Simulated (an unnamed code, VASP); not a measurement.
# One calculation of Cr, two programs

File INCAR:

```
SYSTEM = Cr
ALGO = Normal ; EDIFF = 1E-6
ENCUT = 520 ; GGA = PE
ISIF = 2 ; ISMEAR = 0
LASPH = .True. ; LCHARG = .False.
LREAL = .False. ; LWAVE = .False.
NBANDS = 12 ; NELM = 60
PREC = Accurate ; SIGMA = 0.1
```

The input KPOINTS:

```
k-points
0
Gamma
  20 20 20
  0 0 0
```

File POSCAR:

```
Cr
1.0
   -1.4518420003      1.4518420003      1.4518420003
    1.4518420003     -1.4518420003      1.4518420003
    1.4518420003      1.4518420003     -1.4518420003
Cr
1
Direct
    0.0000000000      0.0000000000      0.0000000000
```

Input for the unnamed code:

```yaml
crystal:
  lattice:
    - [-1.4518420003, 1.4518420003, 1.4518420003]
    - [1.4518420003, -1.4518420003, 1.4518420003]
    - [1.4518420003, 1.4518420003, -1.4518420003]
  atoms:
    - { symbol: Cr, position: [0.0, 0.0, 0.0] }
basis:
  ecutwfc: 420
kpoints:
  mp_grid: { grid: [20, 20, 20] }
hamiltonian:
  xc: pbe
scf:
  occupations: { method: gaussian, width: 0.1 }
output:
  forces: true
  stress: true
  eigenvalues: true
```

Alike in both runs: task single point; functional PBE; k mesh 20 × 20 × 20; occupations gaussian, width 0.1 eV; no spin polarisation.

|  | VASP | unnamed code |
| --- | --- | --- |
| version | VASP 6.6.1 | unnamed code |
| potentials or method | VASP PAW PBE potentials, release 64 (Cr_pv) | scalar-relativistic, plane waves, PAW |
| plane-wave cutoff (eV) | 520 | 420 |
| valence electrons in the cell | 12 | 14 |

|  | VASP | unnamed code | unnamed code less VASP |
| --- | --- | --- | --- |
| gap on the k mesh at the Fermi level (eV) | none | none | - |
| pressure (GPa) | -13.7 | -13.3 | +0.42 |

A gap of «none» marks a metal or a gap that the smearing closes. With one functional, cell and mesh, what is left measures potentials, basis and numerics. The two sets of potentials don't hold the same shells in valence.

Caveats: the run has no spin polarisation. Spin polarisation is off, so any magnetic state and its effect on volume and gap are missing.

Time and hardware:

- unnamed code: 1.7 s of wall time on 1 thread of an Arm Neoverse V2, started by `dft run input.yaml --threads 1 --pin off --max-ram 2560MiB --backend cpu --events-out ev --progress --plain --runs-dir out`.

Each run was timed once on a shared host, so it is rough. A time includes anything else that the run computed. The unnamed code was a development build.
